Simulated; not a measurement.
## Random displacements in ZrS2

Theory: DFT PBEsol, scalar-relativistic, plane waves, PAW. Settings: plane waves to 420 eV, k-mesh 6×6×6 (Γ-centred), Gaussian smearing 0.05 eV. No spin polarisation. Energies are free energies at this smearing, counted from the undisturbed cell; pressure is positive in compression.

The undisturbed cell (as given, not relaxed at this level):

```
Zr S
1.0
    -3.63000    0.00000    5.85000
    -3.63000    0.00000   -5.85000
     3.63000   -6.28734    0.00000
Zr S
4 8
Direct
  0.50000 0.50000 0.50000
  0.50000 0.50000 0.00000
  0.00000 0.00000 0.50000
  0.00000 0.00000 0.00000
  0.45793 0.20873 0.16667
  0.45793 0.20873 0.66667
  0.95793 0.70873 0.16667
  0.95793 0.70873 0.66667
  0.54207 0.79127 0.33333
  0.54207 0.79127 0.83333
  0.04207 0.29127 0.33333
  0.04207 0.29127 0.83333
```

The cell holds layers and no dispersion correction was added, so their binding is poorly described.

The atoms are displaced (Å, in the unstrained cell):

| atom | ux | uy | uz |
| --- | --- | --- | --- |
| Zr1 | 0.138 | -0.307 | -0.075 |
| Zr2 | 0.205 | -0.076 | 0.052 |
| Zr3 | -0.069 | 0.048 | -0.086 |
| Zr4 | -0.086 | -0.069 | -0.073 |
| S5 | 0.158 | 0.164 | 0.041 |
| S6 | -0.095 | 0.007 | 0.157 |
| S7 | -0.217 | 0.078 | -0.085 |
| S8 | 0.074 | 0.023 | -0.020 |
| S9 | -0.096 | 0.135 | -0.131 |
| S10 | -0.021 | -0.167 | -0.054 |
| S11 | 0.125 | 0.058 | 0.236 |
| S12 | -0.116 | 0.105 | 0.037 |

Strain (Voigt, engineering shear): (-0.0022, 0.0173, 0.0248, 0.0509, 0.0277, 0.0710).

(1) What are the energy change, the stress and the forces?

## Answers

(1) ΔE = 215.4 meV/atom; stress (xx, yy, zz, yz, xz, xy; compression positive) (2.88, -1.19, -1.02, -3.80, 1.20, -4.60) GPa; gap on the mesh 0.78 eV.
| atom | Fx (eV/Å) | Fy | Fz |
| --- | --- | --- | --- |
| Zr1 | -2.05 | -0.09 | -0.25 |
| Zr2 | -1.90 | -0.84 | -0.15 |
| Zr3 | 3.75 | -1.10 | 2.77 |
| Zr4 | 1.28 | 2.18 | 0.34 |
| S5 | -1.34 | -0.91 | 0.49 |
| S6 | 0.43 | -0.39 | -1.34 |
| S7 | 1.70 | -0.96 | 0.44 |
| S8 | -0.12 | 0.16 | -0.96 |
| S9 | 0.74 | -0.18 | 1.70 |
| S10 | 0.53 | 1.53 | 0.71 |
| S11 | -3.02 | 0.45 | -3.49 |
| S12 | 0.01 | 0.14 | -0.25 |

Cost: 1 run of about 1.9 core-minutes, on Intel Xeon Platinum 8488C (Sapphire Rapids) (shared hosts).